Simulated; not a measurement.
NbN, DFT, LDA, PAW with the program's default frozen-core files, scalar-relativistic, run on 1 thread of Arm Neoverse V2 on a shared host.

The geometry is COD entry 1539168, unchecked; take it as a test cell. The listed cell was then made from it by scaling, straining or moving an atom.

Command: `dft run input.yaml --threads 1 --pin off --max-ram 4096MiB --backend cpu --events-out ev --progress --plain --runs-dir out`

```yaml
crystal:
  lattice:
    - [2.9670011375, -0.0148350057, -0.0148350057]
    - [-1.4963480606, 2.5769158609, -0.005429989]
    - [-0.02769, -0.02769, 5.538]
  atoms:
    - { symbol: Nb, position: [0.3333333333, 0.6666666667, 0.25] }
    - { symbol: Nb, position: [0.6666666667, 0.3333333333, 0.75] }
    - { symbol: "N", position: [0.0, 0.0, 0.0] }
    - { symbol: "N", position: [0.0, 0.0, 0.5] }
kpoints:
  mp_grid: { grid: [13, 13, 6] }
scf:
  occupations: { method: fermi_dirac, width: 0.03 }
hamiltonian:
  xc: lda
  pseudopotentials: { kind: paw }
output:
  forces: true
  stress: true
  eigenvalues: true
  efg: { contact_densities: true }
```

Task: How large is the problem that the program sets up?

Result: 508 irreducible k-points, 821 plane waves at Γ, 22 bands.

Task: About how long does it take, and how much memory does it use?

Result: 21 s of wall time for 6 SCF iterations, with a peak of 0.61 GiB. Times on shared machines scatter by tens of per cent.

Task: And the same cell and mesh by all-electron PAW (datasets made for this crystal), asked for forces, stress, eigenvalues, efg, on the same hardware?

Result: 2.7 min, peak memory 2.1 GiB.
